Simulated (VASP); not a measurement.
# CoO2 under changes of volume

One of the cells (11.296 Å³/atom); the others are scaled copies at fixed shape and fractional positions:

```
CELL_PARAMETERS angstrom
2.75528 0.00000 0.00000
1.37751 2.48262 0.00000
1.33488 0.76643 4.95405
ATOMIC_POSITIONS crystal
Co 0.00000 0.00000 0.00000
O 0.60551 0.60428 0.19058
O 0.39449 0.39572 0.80942
```

The cell comes from a database or a generator and needn't be the stable form of this composition.

| Quantity | Value |
| --- | --- |
| Program | VASP 6.6.1 |
| Functional | PBE |
| Potentials or basis | VASP PAW PBE potentials, release 64 (Co, O) |
| Cutoff | 520 eV |
| k mesh | 11 × 11 × 6 |
| Occupations | fermi-dirac, width 0.05 eV |
| Spin | collinear spin, ferromagnetic start |
| Starting moments | [2.0, 0.0, 0.0] μB |

```tsv
volume (Å³/atom)	energy over the lowest point (meV/atom)	pressure (GPa)	moment (μB per cell)	largest force (eV/Å)
10.410	?	?	?	?
10.631	25.30	12.5	0.94	0.763
10.853	10.95	7.8	0.96	0.448
11.296	0.00	-0.1	0.98	0.135
11.517	2.23	-3.5	0.99	0.381
11.739	8.90	-6.5	0.99	0.614
```

Q: What does the run at 10.410 Å³/atom give?

A: Energy over the lowest point 46.41 meV/atom; pressure 17.6 GPa; moment 0.90 μB per cell; largest force 1.102 eV/Å.

Worked out: A Birch-Murnaghan fit of order 3 (a polynomial in V^(-2/3)) to the other rows has its minimum at 11.30 Å³/atom with B0 = V·E''(V) = 182 GPa and B' = 4.3 at fixed shape and positions, which overstates the stiffness. It gives 46.36 meV/atom at 10.410 Å³/atom, against the run's 46.41, and -dE/dV = 17.9 GPa, against 17.6. A straight line through the other rows of the moment, of slope 0.0457 μB per Å³/atom, extrapolates to 0.94 μB, against the run's 0.90.

Energies are extrapolated to zero smearing.

Caveats: a cell with one magnetic atom can't hold antiferromagnetic order, which such compounds often take; forces of over 1 eV/Å show positions far from the minimum, so gaps and moduli don't describe the material at rest (some runs).

Cost: 6 timed runs behind this (PBE equation of state; inputs of 3 atoms) took 4.8 to 7.6 min of wall time each (median 7 min), on one MPI rank of Intel Xeon Platinum 8559C (Emerald Rapids). Launch command: `mpirun -np 1 vasp_std > vasp.out`. The hosts were shared with other jobs, which can slow a run.
